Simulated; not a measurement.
**RbCl: optics and band edges**

Aim: levels on a fine mesh, and what follows from them: optical spectra of independent particles, band edges or the Fermi surface. Runs: reference run (LAPW); unstrained (LAPW); under -2 GPa (LAPW); under 2 GPa (LAPW); under 4 GPa (LAPW); under 7 GPa (LAPW); under 10 GPa (LAPW); under 15 GPa (LAPW). Companion runs by PAW are cited.

Computed with an electronic-structure code (DFT PBEsol, all-electron LAPW, scalar-relativistic unless said, unless a step's input says otherwise).

### 1 The starting structure

It takes space group Pm-3m (No. 221, cubic). The conventional cell has a = 3.886 Å, b = 3.886 Å, c = 3.886 Å, α = 90.00°, β = 90.00°, γ = 90.00°. Rb (site symmetry m-3m) is surrounded by 8 Cl at 3.37 Å. Cl (site symmetry m-3m) is surrounded by 8 Rb at 3.37 Å.

As a file:

```
CELL_PARAMETERS angstrom
3.88639 0.00000 0.00000
0.00000 3.88639 0.00000
0.00000 0.00000 3.88639
ATOMIC_POSITIONS crystal
Rb 0.00000 0.00000 0.00000
Cl 0.50000 0.50000 0.50000
```

Cartesian axes are those of the input's lattice vectors. The structure goes back to a database entry.

### 2 Reference run, fine mesh, LAPW

The input, input.yaml:

```yaml
crystal:
  lattice:
    - [3.8863883491, 0.0, 0.0]
    - [0.0, 3.8863883491, 0.0]
    - [0.0, 0.0, 3.8863883491]
  atoms:
    - { symbol: Rb, position: [0.0, 0.0, 0.0] }
    - { symbol: Cl, position: [0.5, 0.5, 0.5] }
kpoints:
  mp_grid: { grid: [6, 6, 6] }
scf:
  occupations: { method: fixed }
hamiltonian:
  xc: pbesol
  pseudopotentials: { kind: all_electron, lapw: { basis_error: 0.001 } }
magnetization:
  noncollinear: true
  spin_orbit: true
output:
  forces: true
  stress: true
  eigenvalues: true
  eigenstates:
    nscf_kmesh: { grid: [10, 10, 10] }
    de_dk: true
    e_range: [-9, 14.94170886114]
checkpoint:
  write: ck
  write_wavefunctions: false
```

Run with:

```bash
dft run input.yaml --threads 1 --pin off --max-ram 3072MiB --backend cpu --events-out ev --progress --plain --runs-dir out
```

What it wrote, shortened:

```text
LAPW: plane waves up to 5.739 Å⁻¹, error target 1.0e-3 eV per atom; Dirac's equation on spinors; Cl in spheres of 1.672 Å, 13 of its electrons in bands; Rb in spheres of 1.694 Å, 25 of its electrons in bands (how accurate: hamiltonian.pseudopotentials.lapw.basis_error, Limitations)
[...]
Pseudopotentials: kind: all_electron
Pseudopotential: Rb, LAPW, valence charge 25, lapw/all_electron/dirac/gaussian/Rb, Dirac's equation, gaussian nucleus
Pseudopotential: Cl, LAPW, valence charge 13, lapw/all_electron/dirac/gaussian/Cl, Dirac's equation, gaussian nucleus
Functional definition: PBEsol
[...]
davidson cushion auto → on  (no smearing: the cushion is to keep the highest requested band from converging to the state above it; pin scf.eigensolver.cushion to override)
non-collinear run that drives no moment, with spin-orbit: no starting moment large enough to seed its density (crystal.atoms[].spin), no starting occupations that ask for one, no magnetisation constraint and no magnetic field, so the semilocal B_xc is pinned to zero
Crystal: 2 atoms, lattice volume = 58.700 Å³
Basis set: ecut = 125.46741111801411 eV, 179 PW (Γ), exchange–correlation at level 2
Bands: 46, of which v1, the nominal top of the filled ones, is band 38 counted from 1 (37 counted from 0)
Symmetry: 48 space group operations + 48 with time reversal
Magnetic group: BNS 221.93 (UNI 1595), of the structure as read, at distance tolerance 3.9e-5 Å
[...]
SCF iter   1: F=—  HF=-93622.788477 eV  |F-HF|=—  |Δ(HF+E_count)|=         —  Δρ=1.55e-2  dr2=3.62e-1  dr2_m=0.00e0 (ungated)  ethr=9.53e-4  |M|=0.00e0 ∫|m|=0.00e0 μB  β_m=0.30  ⟨swp⟩=2.6  Hψ=5610  notcnv=0
[...]
spin=Noncollinear: Resta preconditioning applied to the charge; magnetization (m_x, m_y, m_z) channels mix plain (no charge-response kernel on spin).
[...]
SCF iter  12: F=-93622.476458 eV  HF=-93622.476458 eV  |F-HF|=1.46e-11  |Δ(HF+E_count)|=  1.02e-10  Δρ=8.77e-9  dr2=4.38e-14  dr2_m=0.00e0 (ungated)  ethr=7.69e-12 (applied; sched 1.00e-12)  |M|=0.00e0 ∫|m|=0.00e0 μB  ⟨swp⟩=2.0  Hψ=3144  notcnv=0
[...]
NSCF: frozen V_eff on 56 k-points
SCF converged after 12 iterations
Magnetization: |M| = 0.0000 μB,  M = (+0.0000, +0.0000, +0.0000) μB
Absolute magnetization: 0.0000 μB (∫|m|)
  site 0: m = (+0.0000, +0.0000, +0.0000) μB, |m| = 0.0000 μB  (R = 1.69 Å)
  site 1: m = (+0.0000, +0.0000, +0.0000) μB, |m| = 0.0000 μB  (R = 1.67 Å)
Free energy (F): -93622.476458 eV
[...]
E sigma→0 (E₀):  -93622.476458 eV
Fermi energy:    4.015993 eV
[...]
--- Forces (eV/Å), atoms counted from 1 ---
  atom   1  Rb     0.00000000    -0.00000000     0.00000000
  atom   2  Cl     0.00000000    -0.00000000     0.00000000
[...]
--- Stress (GPa, compression-positive) ---
        0.009669      -0.000000       0.000000
       -0.000000       0.009669       0.000000
        0.000000       0.000000       0.009669
  P = ⅓ Tr σ = 0.0097 GPa (0.097 kbar)
--- Band table (eV; the first three rows and the last of 20) ---
[...]
--- Fermi surface from the table of eigenstates not read: on its mesh, or on one of the eight of every second point, the electrons fill whole bands (an insulator's do; a metal wants a denser output.eigenstates.nscf_kmesh) ---
```

Wall time 69 s (1 thread of Arm Neoverse V2, shared host); peak memory 0.35 GiB.

On the fine mesh the gap is 4.940 eV and the least direct gap 4.982 eV.

### 3 Reference run, band extrema, LAPW

The input, input.yaml:

```yaml
crystal:
  lattice:
    - [3.8863883491, 0.0, 0.0]
    - [0.0, 3.8863883491, 0.0]
    - [0.0, 0.0, 3.8863883491]
  atoms:
    - { symbol: Rb, position: [0.0, 0.0, 0.0] }
    - { symbol: Cl, position: [0.5, 0.5, 0.5] }
kpoints:
  mp_grid: { grid: [6, 6, 6] }
scf:
  occupations: { method: fixed }
hamiltonian:
  xc: pbesol
  pseudopotentials: { kind: all_electron, lapw: { basis_error: 0.001 } }
magnetization:
  noncollinear: true
  spin_orbit: true
output:
  eigenstates:
    kpoints:
      - [0.0, 0.0, 0.0]
      - [0.00309269, 0.0, 0.0]
      - [0.006185379, 0.0, 0.0]
      - [0.012370758, 0.0, 0.0]
      - [0.0, 0.00309269, 0.0]
      - [0.0, 0.006185379, 0.0]
      - [0.0, 0.012370758, 0.0]
      - [0.0, 0.0, 0.00309269]
      - [0.0, 0.0, 0.006185379]
      - [0.0, 0.0, 0.012370758]
      - [0.002186862, 0.002186862, 0.0]
      - [0.004373724, 0.004373724, 0.0]
      - [0.008747447, 0.008747447, 0.0]
      - [0.001785565, 0.001785565, 0.001785565]
      - [0.00357113, 0.00357113, 0.00357113]
      - [0.007142261, 0.007142261, 0.007142261]
      - [0.001262585, 0.001262585, -0.00252517]
      - [0.00252517, 0.00252517, -0.005050341]
      - [0.005050341, 0.005050341, -0.010100682]
      - [0.0, -0.5, -0.5]
      - [0.00309269, -0.5, -0.5]
      - [0.006185379, -0.5, -0.5]
      - [0.012370758, -0.5, -0.5]
      - [0.0, -0.49690731, -0.5]
      - [0.0, -0.493814621, -0.5]
      - [0.0, -0.487629242, -0.5]
      - [0.0, -0.5, -0.49690731]
      - [0.0, -0.5, -0.493814621]
      - [0.0, -0.5, -0.487629242]
      - [0.002186862, -0.497813138, -0.5]
      - [0.004373724, -0.495626276, -0.5]
      - [0.008747447, -0.491252553, -0.5]
      - [0.0, -0.497813138, -0.497813138]
      - [0.0, -0.495626276, -0.495626276]
      - [0.0, -0.491252553, -0.491252553]
      - [0.001785565, -0.498214435, -0.498214435]
      - [0.00357113, -0.49642887, -0.49642887]
      - [0.007142261, -0.492857739, -0.492857739]
      - [0.001262585, -0.498737415, -0.50252517]
      - [0.00252517, -0.49747483, -0.505050341]
      - [0.005050341, -0.494949659, -0.510100682]
      - [0.0, 0.0, 0.0]
      - [0.00309269, 0.0, 0.0]
      - [0.006185379, 0.0, 0.0]
      - [0.012370758, 0.0, 0.0]
      - [0.0, 0.00309269, 0.0]
      - [0.0, 0.006185379, 0.0]
      - [0.0, 0.012370758, 0.0]
      - [0.0, 0.0, 0.00309269]
      - [0.0, 0.0, 0.006185379]
      - [0.0, 0.0, 0.012370758]
      - [0.002186862, 0.002186862, 0.0]
      - [0.004373724, 0.004373724, 0.0]
      - [0.008747447, 0.008747447, 0.0]
      - [0.001785565, 0.001785565, 0.001785565]
      - [0.00357113, 0.00357113, 0.00357113]
      - [0.007142261, 0.007142261, 0.007142261]
      - [0.001262585, 0.001262585, -0.00252517]
      - [0.00252517, 0.00252517, -0.005050341]
      - [0.005050341, 0.005050341, -0.010100682]
    de_dk: true
    e_range: [-3, 7.939840983498]
checkpoint:
  read: ck
  post_process_only: true
```

Run with:

```bash
dft run input.yaml --threads 1 --pin off --max-ram 3072MiB --backend cpu --events-out ev --progress --plain --runs-dir out
```

What it wrote, shortened:

```text
LAPW: plane waves up to 5.739 Å⁻¹, error target 1.0e-3 eV per atom; Dirac's equation on spinors; Cl in spheres of 1.672 Å, 13 of its electrons in bands; Rb in spheres of 1.694 Å, 25 of its electrons in bands (how accurate: hamiltonian.pseudopotentials.lapw.basis_error, Limitations)
[...]
[... 4 set-up lines as earlier in the session ...]
[...]
non-collinear run that drives no moment, with spin-orbit: no starting moment large enough to seed its density (crystal.atoms[].spin), no starting occupations that ask for one, no magnetisation constraint and no magnetic field, so the semilocal B_xc is pinned to zero
[...]
NSCF: frozen V_eff on 20 k-points
SCF 1: post-processed at a frozen density
NSCF: frozen V_eff on 60 k-points
post-processed at a frozen density (a non-self-consistent diagonalisation pass)
Frozen density: held to its close (this run's Kohn–Sham map moves it by 0.256 times the closing residual that it is held to, a close tighter than 2.5e-8 e/Å³ being held as that figure; up to 4 times is held)
Magnetization: |M| = 0.0000 μB,  M = (+0.0000, +0.0000, +0.0000) μB
Absolute magnetization: 0.0000 μB (∫|m|)
  site 0: m = (+0.0000, +0.0000, +0.0000) μB, |m| = 0.0000 μB  (R = 1.69 Å)
  site 1: m = (+0.0000, +0.0000, +0.0000) μB, |m| = 0.0000 μB  (R = 1.67 Å)
Free energy (F): -93622.476458 eV
[...]
E sigma→0 (E₀):  -93622.476458 eV
Fermi energy:    4.015993 eV
[...]
--- Band table (eV; the first three rows and the last of 20) ---
[...]
```

It took 38 s on 1 thread of Arm Neoverse V2, shared host; peak memory 0.34 GiB.

Band extrema and masses (electron masses, negative for holes; branches count from the edge):

```tsv
side	k	valleys	level (eV)	direction	branch	mass
conduction	Γ	1	4.940	100	1	0.356
conduction	Γ	1	4.940	010	1	0.356
conduction	Γ	1	4.940	001	1	0.356
conduction	Γ	1	4.940	110	1	0.356
conduction	Γ	1	4.940	111	1	0.356
valence	M	3	0.000	100	1	-0.591
valence	M	3	-0.870	100	2	-2.299
valence	M	3	-0.891	100	3	-2.075
valence	M	3	0.000	010	1	-4.228
valence	M	3	-0.870	010	2	-9.990
valence	M	3	-0.891	010	3	-6.707
valence	M	3	0.000	001	1	-4.228
valence	M	3	-0.870	001	2	-9.990
valence	M	3	-0.891	001	3	-6.707
valence	M	3	0.000	110	1	-1.036
valence	M	3	-0.870	110	2	-3.726
valence	M	3	-0.891	110	3	-3.180
valence	M	3	0.000	111	1	-1.385
valence	M	3	-0.870	111	2	-4.682
valence	M	3	-0.891	111	3	-3.874
valence	Γ	1	-0.042	100	1	-7.364
valence	Γ	1	-0.042	100	2	-0.677
valence	Γ	1	-0.192	100	3	-1.335
valence	Γ	1	-0.042	010	1	-7.364
valence	Γ	1	-0.042	010	2	-0.677
valence	Γ	1	-0.192	010	3	-1.335
```

### 4 Unstrained, LAPW

The input, input.yaml:

```yaml
crystal:
  lattice:
    - [3.8863883491, 0.0, 0.0]
    - [0.0, 3.8863883491, 0.0]
    - [0.0, 0.0, 3.8863883491]
  atoms:
    - { symbol: Rb, position: [0.0, 0.0, 0.0] }
    - { symbol: Cl, position: [0.5, 0.5, 0.5] }
kpoints:
  mp_grid: { grid: [6, 6, 6] }
scf:
  occupations: { method: fixed }
  convergence: { dr2_threshold: 1.0e-10 }
hamiltonian:
  xc: pbesol
  pseudopotentials: { kind: all_electron, lapw: { basis_error: 0.0005 } }
magnetization:
  noncollinear: true
  spin_orbit: true
output:
  forces: true
  stress: true
  eigenstates:
    kpoints:
      - [0.0, 0.0, 0.0]
      - [0.0, 0.5, 0.5]
      - [0.5, 0.0, 0.5]
      - [0.5, 0.5, 0.0]
      - [-0.5, -0.5, -0.5]
      - [0.0, -0.5, 0.0]
      - [0.0, 0.0, -0.5]
      - [-0.5, 0.0, 0.0]
  eigenvalues: true
```

Run with:

```bash
dft run input.yaml --threads 1 --pin off --max-ram 3072MiB --backend cpu --events-out ev --progress --plain --runs-dir out
```

What it wrote, shortened:

```text
LAPW: plane waves up to 5.965 Å⁻¹, error target 5.0e-4 eV per atom; Dirac's equation on spinors; Cl in spheres of 1.672 Å, 13 of its electrons in bands; Rb in spheres of 1.693 Å, 25 of its electrons in bands (how accurate: hamiltonian.pseudopotentials.lapw.basis_error, Limitations)
[...]
[... 4 set-up lines as earlier in the session ...]
[...]
davidson cushion auto → on  (no smearing: the cushion is to keep the highest requested band from converging to the state above it; pin scf.eigensolver.cushion to override)
[...]
NSCF: frozen V_eff on 8 k-points
SCF converged after 10 iterations
Magnetization: |M| = 0.0000 μB,  M = (+0.0000, +0.0000, +0.0000) μB
Absolute magnetization: 0.0000 μB (∫|m|)
  site 0: m = (+0.0000, +0.0000, +0.0000) μB, |m| = 0.0000 μB  (R = 1.69 Å)
  site 1: m = (+0.0000, +0.0000, +0.0000) μB, |m| = 0.0000 μB  (R = 1.67 Å)
Free energy (F): -93622.476719 eV
[...]
E sigma→0 (E₀):  -93622.476719 eV
Fermi energy:    4.015991 eV
[...]
--- Forces (eV/Å), atoms counted from 1 ---
  atom   1  Rb    -0.00000000    -0.00000000     0.00000000
  atom   2  Cl     0.00000000     0.00000000     0.00000000
[...]
--- Stress (GPa, compression-positive) ---
        0.009315       0.000000       0.000000
        0.000000       0.009315       0.000000
        0.000000       0.000000       0.009315
  P = ⅓ Tr σ = 0.0093 GPa (0.093 kbar)
--- Band table (eV; the first three rows and the last of 20) ---
[...]
```

Wall time 43 s (1 thread of Arm Neoverse V2, shared host); peak memory 0.36 GiB.

Gap on the 6×6×6 mesh: 4.9398 eV.

[end of part 1 of 2]
